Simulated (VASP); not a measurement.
# HfS2 (P-3m1) in VASP: settings compared, part 2 of 4

VASP 6.6.1. Earlier steps stand in the parts before.

### 3 Born charges and dielectric tensor, LDA

The input, INCAR:

```
SYSTEM = HfS2
  PREC = Accurate
  ENCUT = 520
  EDIFF = 1E-8
  ISMEAR = -1
  SIGMA = 0.05
  LREAL = .FALSE.
  LASPH = .TRUE.
  NELM = 80
  ALGO = Normal
  ISIF = 2
  LWAVE = .FALSE.
  LCHARG = .FALSE.
  LEPSILON = .TRUE.
  IBRION = 8
```

The input, KPOINTS:

```
regular mesh
0
G
  8 8 5
  0 0 0
```

The input, POSCAR:

```
HfS2
1.0
    3.6396641800      0.0000000000      0.0000000000
   -1.8198320900      3.1520416411      0.0000000000
    0.0000000000      0.0000000000      6.0555624700
Hf S
1 2
Direct
    0.0000000000      0.0000000000      0.0000000000
    0.3333333333      0.6666666667      0.2360479500
    0.6666666667      0.3333333333      0.7639520500
```

Potentials or basis: VASP PAW LDA potentials, release 64 (Hf_pv, S).

Command:

```sh
cat potpaw_LDA.64/Hf_pv/POTCAR potpaw_LDA.64/S/POTCAR > POTCAR
mpirun -np 1 vasp_std > vasp.out
```

OUTCAR:

```text
SYSTEM = HfS2
   PREC = Accurate
   ENCUT = 520
   EDIFF = 1E-8
   ISMEAR = -1
   LREAL = .FALSE.
   LASPH = .TRUE.
   NELM = 80
   ISIF = 2
   LEPSILON = .TRUE.
   IBRION = 8

 ion  position               nearest neighbor table
   1  0.000  0.000  0.000-   2 2.54   3 2.54   2 2.54   3 2.54   3 2.54   2 2.54
   2  0.333  0.667  0.236-   1 2.54   1 2.54   1 2.54
   3  0.667  0.333  0.764-   1 2.54   1 2.54   1 2.54

  LATTYP: Found a hexagonal cell.
 ALAT       =     3.6396641800
 C/A-ratio  =     1.6637695596

  Lattice vectors:

 A1 = (   3.6396641800,   0.0000000000,   0.0000000000)
 A2 = (  -1.8198320900,   3.1520416411,   0.0000000000)
 A3 = (   0.0000000000,   0.0000000000,   6.0555624700)

Analysis of symmetry for initial positions (statically):
=====================================================================
 Subroutine PRICEL returns:
 Original cell was already a primitive cell.

 Routine SETGRP: Setting up the symmetry group for a
 hexagonal supercell.

 Subroutine GETGRP returns: Found 12 space group operations
 (whereof 12 operations were pure point group operations)
 out of a pool of 24 trial point group operations.

The static configuration has the point symmetry D_3d.

Analysis of symmetry for dynamics (positions and initial velocities):
=====================================================================
 Subroutine PRICEL returns:
 Original cell was already a primitive cell.

 Routine SETGRP: Setting up the symmetry group for a
 hexagonal supercell.

 Subroutine GETGRP returns: Found 12 space group operations
 (whereof 12 operations were pure point group operations)
 out of a pool of 24 trial point group operations.

The dynamic configuration has the point symmetry D_3d.

 Subroutine INISYM returns: Found 12 space group operations
 (whereof 12 operations are pure point group operations),
 and found     1 'primitive' translations

----------------------------------------------------------------------------------------

                                     Primitive cell

  volume of cell :      69.4717

  direct lattice vectors                    reciprocal lattice vectors
     3.639664180  0.000000000  0.000000000     0.274750623  0.158627346  0.000000000
    -1.819832090  3.152041641  0.000000000     0.000000000  0.317254692  0.000000000
     0.000000000  0.000000000  6.055562470     0.000000000  0.000000000  0.165137426

  length of vectors
     3.639664180  3.639664180  6.055562470     0.317254692  0.317254692  0.165137426

  position of ions in fractional coordinates (direct lattice)
     0.000000000  0.000000000  0.000000000
[... 651 lines left out ...]
  ---------------------------------------------------
  free energy    TOTEN  =        -0.12402703 eV

  energy without entropy =       -0.12402703

------------------------ aborting loop because EDIFF is reached ----------------------------------------

 INTERNAL STRAIN TENSOR  FOR ION    2  DIRECTION 3   (eV/Angst):
 -----------------------------------------------------------------------------
    -9.65666  0.00000 -0.00000
     0.00000 -9.65666 -0.00000
    -0.00000  0.00000-16.55067

 MACROSCOPIC STATIC DIELECTRIC TENSOR (including local field effects in DFT)
 ------------------------------------------------------
          11.268387    -0.000000    -0.000000
           0.000000    11.268387     0.000000
          -0.000000     0.000000     4.833069
 ------------------------------------------------------

 PIEZOELECTRIC TENSOR (including local field effects)  for field in x, y, z        (e  Angst)
          XX          YY          ZZ          XY          YZ          ZX
  --------------------------------------------------------------------------------
  x     0.00000     0.00000     0.00000     0.00000     0.00000     0.00000
  y     0.00000     0.00000     0.00000     0.00000     0.00000     0.00000
  z     0.00000     0.00000     0.00000     0.00000     0.00000     0.00000

 PIEZOELECTRIC TENSOR (including local field effects)  for field in x, y, z        (C/m^2)
          XX          YY          ZZ          XY          YZ          ZX
  --------------------------------------------------------------------------------
  x     0.00000     0.00000     0.00000     0.00000     0.00000     0.00000
  y     0.00000     0.00000     0.00000     0.00000     0.00000     0.00000
  z     0.00000     0.00000     0.00000     0.00000     0.00000     0.00000

 BORN EFFECTIVE CHARGES (including local field effects) (in |e|, cummulative output)
 ---------------------------------------------------------------------------------
 ion    1
    1     7.12667     0.00000     0.00000
    2     0.00000     7.12667    -0.00000
    3     0.00000     0.00000     1.75492
 ion    2
    1    -3.56333     0.00000     0.00000
    2     0.00000    -3.56333     0.00000
    3     0.00000     0.00000    -0.87746
 ion    3
    1    -3.56333     0.00000     0.00000
    2     0.00000    -3.56333     0.00000
    3    -0.00000     0.00000    -0.87746

 INTERNAL STRAIN TENSOR FOR ION    3 for displacements in x,y,z  (eV/Angst):
          X           Y           Z          XY          YZ          ZX
  --------------------------------------------------------------------------------
  x     0.00000     0.00000     0.00000    -3.23442     0.00000     9.96280
  y    -3.23442     3.23442     0.00000     0.00000    10.94089     0.00000
  z     9.65666     9.65666    16.55067     0.00000    -0.00000     0.00000

 SECOND DERIVATIVES (NOT SYMMETRIZED)
 ------------------------------------
               1X          1Y          1Z          2X          2Y          2Z          3X          3Y          3Z
  1X    -3.027839    0.000000    0.000000    1.513919    0.000000    0.000000    1.513919    0.000000    0.000000
  1Y     0.000000   -3.027839    0.000000    0.000000    1.513919    0.000000    0.000000    1.513919    0.000000
  1Z     0.000000    0.000000  -14.741623    0.000000   -0.000000    7.370811    0.000000   -0.000000    7.370811
  2X     1.520100    0.000000    0.000000   -4.504601    0.000000    0.000000    2.984501    0.000000    0.000000
  2Y     0.000000    1.520100    0.000000    0.000000   -4.504601    0.000000    0.000000    2.984501    0.000000
  2Z     0.000000    0.000000    7.375488    0.000000    0.000000   -9.396916   -0.000000    0.000000    2.021427
  3X     1.520100    0.000000    0.000000    2.984501    0.000000    0.000000   -4.504601    0.000000    0.000000
  3Y     0.000000    1.520100    0.000000    0.000000    2.984501    0.000000    0.000000   -4.504601    0.000000
  3Z     0.000000    0.000000    7.375488   -0.000000    0.000000    2.021427    0.000000    0.000000   -9.396916

 Eigenvectors and eigenvalues of the dynamical matrix
 ----------------------------------------------------

   1 f  =    9.328888 THz    58.615131 2PiTHz  311.178206 cm-1    38.581163 meV
             X         Y         Z           dx          dy          dz
      0.000000  0.000000  0.000000     0.000000   -0.000000   -0.000000
     -0.000000  2.101361  1.429403     0.000000   -0.000000   -0.707107
      1.819832  1.050681  4.626159    -0.000000    0.000000    0.707107
[... 43 lines left out ...]
   9 f/i=    0.003560 THz     0.022366 2PiTHz    0.118735 cm-1     0.014721 meV
             X         Y         Z           dx          dy          dz
      0.000000  0.000000  0.000000    -0.605081   -0.608555   -0.000000
     -0.000000  2.101361  1.429403    -0.255944   -0.257413   -0.000000
      1.819832  1.050681  4.626159    -0.255944   -0.257413   -0.000000

--------------------------------------------------------------------------------------------------------

 MACROSCOPIC STATIC DIELECTRIC TENSOR IONIC CONTRIBUTION
 ------------------------------------------------------
          43.632170     0.000000     0.000000
           0.000000    43.632170     0.000000
           0.000000     0.000000     0.544049
 ------------------------------------------------------

 ELASTIC MODULI CONTR FROM IONIC RELAXATION (kBar)
 Direction    XX          YY          ZZ          XY          YZ          ZX
 --------------------------------------------------------------------------------
 XX        -441.1208   -312.2587   -645.6130     -0.0000    217.9475      0.0000
 YY        -312.2587   -441.1208   -645.6130      0.0000   -217.9475     -0.0000
 ZZ        -645.6130   -645.6130  -1106.5237     -0.0000     -0.0000      0.0000
 XY          -0.0000      0.0000     -0.0000    -64.4311      0.0000    198.4635
 YZ         217.9475   -217.9475     -0.0000      0.0000   -737.2394     -0.0000
 ZX           0.0000     -0.0000      0.0000    198.4635     -0.0000   -611.3164
 --------------------------------------------------------------------------------

 PIEZOELECTRIC TENSOR IONIC CONTR  for field in x, y, z        (C/m^2)
          XX          YY          ZZ          XY          YZ          ZX
  --------------------------------------------------------------------------------
  x     0.00000    -0.00000     0.00000    -0.00000    -0.00000     0.00000
  y    -0.00000     0.00000    -0.00000    -0.00000     0.00000     0.00000
  z     0.00000     0.00000     0.00000     0.00000    -0.00000    -0.00000
```

stdout:

```text
POSCAR found type information on POSCAR HfS
 POSCAR found :  2 types and       3 ions
 scaLAPACK will be used
 LDA part: xc-table for (Slater(with rela. corr.)+CA(PZ))
 , standard interpolation
 POSCAR, INCAR and KPOINTS ok, starting setup
 FFT: planning ... GRIDC
 FFT: planning ... GRID_SOFT
 FFT: planning ... GRID
[... 33 lines left out ...]
 first order change of Fermi-energy  -0.12033E-03
 force on displaced ion       1 direction 3 :   0.000  -0.000 -14.742
 Born effective charge ion    1 direction 3 :  -0.000  -0.000   1.755
 Linear response progress:
 first order change of Fermi-energy  -0.93117E-04
 force on displaced ion       2 direction 1 :  -4.505  -0.000   0.001
 Born effective charge ion    2 direction 1 :  -3.608  -0.000  -0.000
 Linear response progress:
 first order change of Fermi-energy  -0.20750E+00
 force on displaced ion       2 direction 3 :  -0.000   0.000  -9.397
 Born effective charge ion    2 direction 3 :   0.000  -0.000  -0.879
 Born effective charges drift removed
 Linear response finished
```

It took 10 min on 1 thread of Intel Xeon Platinum 8559C (Emerald Rapids), shared host; peak memory 0.48 GiB.

What came out:

```
Band gap on the k mesh                                  : 1.06 eV, indirect (least direct gap 1.77 eV)
Electronic dielectric tensor (diagonal)                 : 11.27, 11.27, 4.83
Born charges (mean of the diagonal)                     : Hf +5.34; S -2.67 e
Highest phonon frequency at Γ, LO-TO splitting left out : 311 cm⁻¹
```

Levels at points of the mesh, in eV from the valence-band top:
```tsv
k point	band 9	band 10	band 11	band 12	band 13	band 14
(0.00, 0.00, 0.00)	-0.07	-0.03	-0.03	1.87	1.87	2.53
(0.50, 0.00, 0.00)	-2.43	-1.78	-1.23	1.19	3.89	3.90
```

Phonon frequencies in cm⁻¹ (negative: imaginary):
```tsv
q point	frequencies
(0.000, 0.000, 0.000)	0 0 0 132 132 252 252 292 311
```

Electronic dielectric tensor:
```
11.27  0.00  0.00
 0.00 11.27  0.00
 0.00  0.00  4.83
```

Born effective charge tensors (e):
atom 1, Hf
```
7.13 0.00 0.00
0.00 7.13 0.00
0.00 0.00 1.75
```
atom 2, S
```
-3.56  0.00  0.00
 0.00 -3.56  0.00
 0.00  0.00 -0.88
```
atom 3, S
```
-3.56  0.00  0.00
 0.00 -3.56  0.00
 0.00  0.00 -0.88
```

Caveat: spin-orbit coupling is left out, which moves the levels of the heavy elements; an odd mesh through Γ misses points on the zone boundary, where band edges often lie.

[end of part 2 of 4]
